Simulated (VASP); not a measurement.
Crystal: ScF3.

```
Sc F
1.0
     4.01245    0.00000    0.00000
     0.00000    4.01245    0.00000
     0.00000    0.00000    4.01245
Sc F
1 3
Direct
  0.00000 0.00000 0.00000
  0.00000 0.00000 0.50000
  0.00000 0.50000 0.00000
  0.50000 0.00000 0.00000
```

Base run:

* Program: VASP 6.6.1
* Functional: revTPSS
* Potentials or basis: VASP PAW PBE potentials, release 64 (Sc_sv, F)
* Cutoff: 520 eV
* k mesh: 7 × 7 × 7
* Occupations: fermi-dirac, width 0.05 eV
* Spin: no spin polarisation

Its results: band gap on the k mesh 6.66 eV, indirect (least direct gap 7.15 eV); pressure 3.9 GPa.

Task: The run is repeated on the same cell with these changes: functional from revTPSS to MS2. What comes out?

Result: Band gap on the k mesh 7.04 eV, indirect (least direct gap 7.54 eV); pressure 3.1 GPa.

Caveats: the PAW data sets were made with another functional, which shifts forces and pressure a little.

A k mesh can miss the band edges.

Wall times with 4 atoms in the input: MS2 band structure, 3.2 min; revTPSS band structure, 6 min. They ran on one MPI rank of Intel Xeon Platinum 8488C (Sapphire Rapids). The times give a sense of scale, and aren't a controlled comparison. The hosts were shared with other jobs, which can slow a run.
